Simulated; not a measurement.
# Two inputs for BeH2O2

This input was run with an electronic-structure code:

```yaml
crystal:
  lattice:
    - [4.836321, 0.0, 0.0]
    - [0.0, 4.844351, 0.0]
    - [0.0, 0.0, 5.792685]
  atoms:
    - { symbol: Be, position: [0.575251, 0.171753, 0.874816] }
    - { symbol: Be, position: [0.075251, 0.328247, 0.125184] }
    - { symbol: Be, position: [0.924749, 0.828247, 0.374816] }
    - { symbol: Be, position: [0.424749, 0.671753, 0.625184] }
    - { symbol: H, position: [0.497455, 0.413257, 0.202594] }
    - { symbol: H, position: [0.997455, 0.086743, 0.797406] }
    - { symbol: H, position: [0.002545, 0.586743, 0.702594] }
    - { symbol: H, position: [0.502545, 0.913257, 0.297406] }
    - { symbol: H, position: [0.692827, 0.754308, 0.940755] }
    - { symbol: H, position: [0.192827, 0.745692, 0.059245] }
    - { symbol: H, position: [0.807173, 0.245692, 0.440755] }
    - { symbol: H, position: [0.307173, 0.254308, 0.559245] }
    - { symbol: O, position: [0.410473, 0.266125, 0.110034] }
    - { symbol: O, position: [0.910473, 0.233875, 0.889966] }
    - { symbol: O, position: [0.089527, 0.733875, 0.610034] }
    - { symbol: O, position: [0.589527, 0.766125, 0.389966] }
    - { symbol: O, position: [0.53446, 0.833425, 0.856761] }
    - { symbol: O, position: [0.03446, 0.666575, 0.143239] }
    - { symbol: O, position: [0.96554, 0.166575, 0.356761] }
    - { symbol: O, position: [0.46554, 0.333425, 0.643239] }
kpoints:
  mp_grid: { grid: [4, 4, 4], shift: [0.5, 0.5, 0.5] }
scf:
  occupations: { method: fermi_dirac, width: 0.02 }
  algorithm: direct_min
hamiltonian:
  xc: pbe
  pseudopotentials: { kind: paw }
output:
  forces: true
  stress: true
  populations: true
  efg:
    quadrupole_moments_barn: { Be: 0.05288, H: 0.00285783, O: -0.02558 }
    contact_densities: true
```

It converged. Of its output the block on the nuclei alone is shown, without the SCF iterations, energies, forces and stress (one atom of each set):

```
--- PAW observables at the nuclei: V_zz in 10²¹ V/m², potentials from the cell's mean, atoms counted from 1 ---
  atom   1  Be V_zz =    +0.101210   η = 0.1282   by run symmetry: allowed   C_q = +0.1294 MHz
            electrostatic potential = -239.765857 V   contact ρ = 238.558170 e/Å³
  atom   5  H  V_zz =    +3.537235   η = 0.0637   by run symmetry: allowed   C_q = +0.2444 MHz
            electrostatic potential = -36.108398 V   contact ρ = 2.922018 e/Å³
  atom   9  H  V_zz =    +3.560742   η = 0.0608   by run symmetry: allowed   C_q = +0.2461 MHz
            electrostatic potential = -36.122033 V   contact ρ = 2.926250 e/Å³
  atom  13  O  V_zz =   +11.447198   η = 0.5584   by run symmetry: allowed   C_q = -7.0803 MHz
            electrostatic potential = -618.246841 V   contact ρ = 2154.010931 e/Å³
  atom  17  O  V_zz =   +11.448769   η = 0.5650   by run symmetry: allowed   C_q = -7.0813 MHz
            electrostatic potential = -618.254512 V   contact ρ = 2153.974468 e/Å³
```

(1) Can these gradients be trusted, and how do they compare with a run on standard settings?

## Answers

(1) They agree with the standard run. Against the standard input the change is `kpoints.mp_grid.shift`: not typed → [0.5, 0.5, 0.5]; `scf.algorithm`: not typed → direct_min. A site carries the number of its first atom; V_zz in 10²¹ V/m².

```json
{"site": "Be", "V_zz standard": "0.10", "η standard": "0.13", "V_zz here": "0.10", "η here": "0.13"}
{"site": "H5", "V_zz standard": "3.54", "η standard": "0.06", "V_zz here": "3.54", "η here": "0.06"}
{"site": "H9", "V_zz standard": "3.56", "η standard": "0.06", "V_zz here": "3.56", "η here": "0.06"}
{"site": "O13", "V_zz standard": "11.45", "η standard": "0.56", "V_zz here": "11.45", "η here": "0.56"}
{"site": "O17", "V_zz standard": "11.45", "η standard": "0.56", "V_zz here": "11.45", "η here": "0.57"}
```

No V_zz moves by more than 0.01. SCF iterations: 6 and 5.

On the reference run: The largest force is 0.3 eV/Å, so the atoms aren't at the calculated equilibrium and relaxing them would move these values.

Run times: of two timed runs behind this (inputs of 20 atoms), the shorter took 18 s of wall time and the longer 22 s, on one thread of Arm Neoverse V2. Launch command: `dft run input.yaml --threads 1 --pin off --max-ram 2560MiB --backend cpu --events-out ev --progress --plain --runs-dir out`. The hosts were shared with other jobs. The program was a development build.
